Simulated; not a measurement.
**How much do the gradients of KAuCl4 depend on the method?**

Cell: a structure deposited in the COD whose atoms were relaxed with PBE, the cell held.

```cif
data_KAuCl4
_symmetry_space_group_name_H-M 'P2_1/c'
_symmetry_Int_Tables_number 14
_cell_length_a 8.6190
_cell_length_b 6.3500
_cell_length_c 12.1690
_cell_angle_alpha 90.000
_cell_angle_beta 95.720
_cell_angle_gamma 90.000
loop_
_atom_site_label
_atom_site_type_symbol
_atom_site_symmetry_multiplicity
_atom_site_Wyckoff_symbol
_atom_site_fract_x
_atom_site_fract_y
_atom_site_fract_z
K K 4 e 0.7881 0.4517 0.3178
Au5 Au 2 c 0.0000 0.5000 0.0000
Au7 Au 2 d 0.5000 0.5000 0.0000
Cl9 Cl 4 e 0.8700 0.7988 0.0490
Cl13 Cl 4 e 0.6677 0.2382 0.0710
Cl17 Cl 4 e 0.5069 0.6554 0.1721
Cl21 Cl 4 e 0.0980 0.4508 0.1824
```

One atom of each set is listed.

First run. Computed with an electronic-structure code: DFT, PBE, plane waves and PAW, scalar-relativistic, 420 eV cutoff, Γ-centred 4×5×3 k-points, Fermi–Dirac smearing 0.02 eV.

```tsv
site	V_zz (10²¹ V/m²)	η
K	-0.77	0.34
Au5	-7.89	0.16
Au7	-6.20	0.23
Cl9	29.2	0.04
Cl13	29.0	0.05
Cl17	29.6	0.08
Cl21	28.7	0.06
```

Second run. The same atoms and settings, except that the functional is r2SCAN and the cutoff is 500 eV.

Problem. What does the second run give?

Solution. 

```
site   V_zz     η  change of V_zz
   K  -0.83  0.33           -0.06
 Au5  -3.08  0.42           +4.81
 Au7   1.38  0.81               –
 Cl9   28.6  0.05           -0.62
Cl13   28.3  0.06           -0.70
Cl17   29.0  0.07           -0.53
Cl21   28.0  0.07           -0.63
```

The largest change of V_zz along a kept axis is on Au5, from -7.89 to -3.08. In per cent, |V_zz| changes by +7 on K, -61 on Au, -2 on Cl (all sites that start above 0.5, bar those whose gradient vanishes or changes sign or whose main axis turns by over 40°). Where |V_zz| stays above 0.1 and the axes keep their order, η moves most on Au5, from 0.16 to 0.42. On Au7 the largest principal value lies along another axis in the second run, so the two V_zz can't be compared directly.

Spin–orbit coupling is left out, which by the program's warning shifts gradients at and beside heavy atoms such as Au by some per cent, and by up to a factor of two.
For the second run: With these PAW files V_zz is typically within 2 to 3 % of all-electron values, but misses above 10 % occur on Au.

Timing: of two timed runs behind this (inputs of 24 atoms), the shorter took 5.3 min of wall time and the longer 5.7 min, on one thread of Arm Neoverse V2. Launch command: `dft run input.yaml --threads 1 --pin off --max-ram 3072MiB --backend cpu --events-out ev --progress --plain --runs-dir out`. The hosts were shared, and the program was a development build.
